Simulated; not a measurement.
**A run on GeSe2 that went wrong**

Someone meant to compute GeSe2 with PBE, plane waves and PAW and wrote this input. Its settings were carried over from an input for a code that works in rydberg.

```yaml
crystal:
  lattice:
    - [-2.9683150457, 2.9683150457, 4.7856540259]
    - [2.9683150457, -2.9683150457, 4.7856540259]
    - [2.9683150457, 2.9683150457, -4.7856540259]
  atoms:
    - { symbol: Ge, position: [0.75, 0.25, 0.5] }
    - { symbol: Ge, position: [0.0, 0.0, 0.0] }
    - { symbol: Se, position: [0.63704322, 0.625, 0.51204322] }
    - { symbol: Se, position: [0.375, 0.88704322, 0.01204322] }
    - { symbol: Se, position: [0.875, 0.36295678, 0.98795678] }
    - { symbol: Se, position: [0.11295678, 0.125, 0.48795678] }
basis:
  ecutwfc: 50
kpoints:
  mp_grid: { grid: [6, 6, 6] }
hamiltonian:
  xc: pbe
scf:
  occupations: { method: gaussian, width: 0.02 }
  max_iter: 85
output:
  forces: true
  stress: true
  eigenvalues: true
```

Command:

```bash
dft run input.yaml --threads 1 --pin off --max-ram 2560MiB --backend cpu --events-out ev --progress --plain --runs-dir out
```

Output, shortened (HF is the Harris–Foulkes energy, dr2 the density residual in eV):

```text
Warning: basis.ecutwfc = 50 eV is below the records' recommended 420 eV, and the density's cutoff is lower with it unless basis.ecutrho_ratio is high enough to keep the records' density cutoff: compare with a run at a higher cutoff
Pseudopotential: Ge, paw, valence charge 14, recommended cutoff 420 eV (normal)
Pseudopotential: Se, paw, valence charge 16, recommended cutoff 420 eV (normal)
Crystal: 6 atoms, lattice volume = 168.664 Å³
Basis set: ecut = 50 eV, 145 PW (Γ), exchange–correlation on 30×30×30 points (8 copies of the dense FFT grid, shifted against one another)
Bands: 56, of which v1, the nominal top of the filled ones, is band 46 counted from 1 (45 counted from 0)
Symmetry: 8 space group operations
Space group: I-42d (ITA 122), of the structure as read, at distance tolerance 5.5e-5 Å
k-points: 30 of 216 (time reversal used)
Initial density: superposition of atomic densities, corrected by the library's trained network
SCF iter   1: HF=-27521.688519 eV  Δρ=2.05e0  dr2=4.95e3
SCF iter   2: HF=-22821.964951 eV  Δρ=1.46e-1  dr2=7.29e1
SCF iter   3: HF=-22786.985774 eV  Δρ=3.92e-2  dr2=7.01e0
SCF iter   4: HF=-22783.382726 eV  Δρ=5.41e-3  dr2=8.68e-2
automatic band count: iteration 4 solves 55 bands in place of 56: the levels show a gap, and the empty bands left out lie too high to hold charge; the band table lists the bands solved (type scf.n_extra_bands for more)
SCF iter   5: HF=-22783.351557 eV  Δρ=4.30e-4  dr2=7.95e-4
automatic band count: iteration 5 solves 54 bands in place of 55: the levels show a gap, and the empty bands left out lie too high to hold charge; the band table lists the bands solved (type scf.n_extra_bands for more)
SCF iter   6: HF=-22783.351182 eV  Δρ=7.31e-5  dr2=1.90e-5
SCF iter   7: HF=-22783.344664 eV  Δρ=2.10e-5  dr2=5.76e-7
SCF iter   8: F=-22783.344664 eV  HF=-22783.344664 eV  Δρ=2.12e-6  dr2=4.92e-9
SCF 1 converged in 8 iterations: F = -22783.344664 eV  dr2 = 4.92e-9
SCF converged after 8 iterations
Free energy (F): -22783.344664 eV
E sigma→0 (E₀):  -22783.344597 eV
Entropy (-TS):   -0.000133 eV (-0.022 meV/atom)
Fermi energy:    9.227150 eV
--- Forces (eV/Å), atoms counted from 1 ---
  atom   1  Ge    -0.00000000    -0.00000000    -0.00000000
  atom   2  Ge    -0.00000000    -0.00000000    -0.00000000
  atom   3  Se     0.00000000    13.74751047     0.00000000
  atom   4  Se    13.74751047     0.00000000    -0.00000000
  atom   5  Se   -13.74751047     0.00000000     0.00000000
  atom   6  Se     0.00000000   -13.74751047    -0.00000000
--- Stress (GPa, compression-positive) ---
     -634.315590       0.000000       0.000000
        0.000000    -634.315590      -0.000000
        0.000000      -0.000000    -654.740693
  P = ⅓ Tr σ = -641.1240 GPa (-6411.240 kbar)
```

**Question.** The run converged, but its numbers aren't those of the intended crystal and state. Why?

**Answer.** The fault is a cutoff meant in rydberg typed as eV. A bare number is read in eV; 1 Ry is 13.606 eV. The cure is a cutoff in eV, here the recommended one.

Mended input, as a difference (which also takes the iteration limit of the reference run):

```diff
 basis:
-  ecutwfc: 50
+  ecutwfc: 420
 scf:
-  max_iter: 85
```

With the mended input the run converges and gives a largest force of 0.293 eV/Å, a pressure of 2.07 GPa. The faulty run's energy lay 1281 eV per atom higher.

The mended run took 29 s on 1 thread of Arm Neoverse V2, with other jobs on the host, peak memory 0.5 GiB.

This form isn't the usual stable structure of the compound.